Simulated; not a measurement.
## Rb₂CO₃: Quadrupolar parameters

The cell is a COD entry, its atoms then relaxed with PBE in this cell.

Space group P2_1/c (No. 14); a = 5.8745, b = 10.1290, c = 7.3073 Å, β = 97.29°.

```
site  Wyckoff  site symmetry       x       y       z
 Rb1       4e              1  0.2612  0.7705  0.5284
 Rb5       4e              1  0.2414  0.4178  0.6966
   C       4e              1  0.2475  0.4173  0.2547
 O13       4e              1  0.0653  0.3484  0.2752
 O17       4e              1  0.2619  0.5389  0.3135
 O21       4e              1  0.4143  0.3651  0.1791
```

One atom of each set is listed.

The numbers come from a DFT calculation (PBE, plane waves and PAW, scalar-relativistic, 420 eV cutoff, Γ-centred 3×2×3 k-points, Fermi–Dirac smearing 0.02 eV).

V_zz is the principal component of the electric field gradient with the largest magnitude, η = (V_xx − V_yy)/V_zz and C_Q = eQV_zz/h.

Rb-85: I = 5/2, Q = 276.0 mb; ¹⁷O: I = 5/2, Q = -25.58 mb. Quadrupole moments are those of Pyykkö's year-2017 table.

```csv
site,atoms,first shell,V_zz (10²¹ V/m²),η,C_Q (MHz)
Rb1,4,6 O at 2.75–3.01 Å,2.79,0.72,18.6
Rb5,4,"9 O at 2.96–3.58 Å; also 5 C at 3.23–4.07 Å, 6 Rb at 3.65–4.06 Å, 1 O at 4.07 Å",6.14,0.29,41.0
C,4,3 O at 1.30 Å,2.56,0.04,–
O13,4,1 C at 1.30 Å; also 5 Rb at 2.81–3.20 Å,-11.96,0.96,7.40
O17,4,1 C at 1.30 Å; also 5 Rb at 2.82–3.07 Å,-11.93,0.98,7.38
O21,4,1 C at 1.30 Å; also 4 Rb at 2.75–3.05 Å,-12.00,0.93,7.42
```

At C V_zz stands upright on the plane through its three neighbours (within 1°).

C has no stable isotope with a ground-state quadrupole moment in the table, so no C_Q is given.

Without spin–orbit coupling (the program notes it for Rb) the gradients can shift by some per cent, and by up to a factor of two, as the program warns. Where η is near 1 the sign of V_zz means little.

The run behind this (24 atoms in its input) took 3.4 min (wall time) on one thread of Arm Neoverse V1. Command: `dft run input.yaml --threads 1 --pin off --max-ram 3072MiB --backend cpu --events-out ev --progress --plain --runs-dir out`. The host was shared with other jobs. The program was a development build.
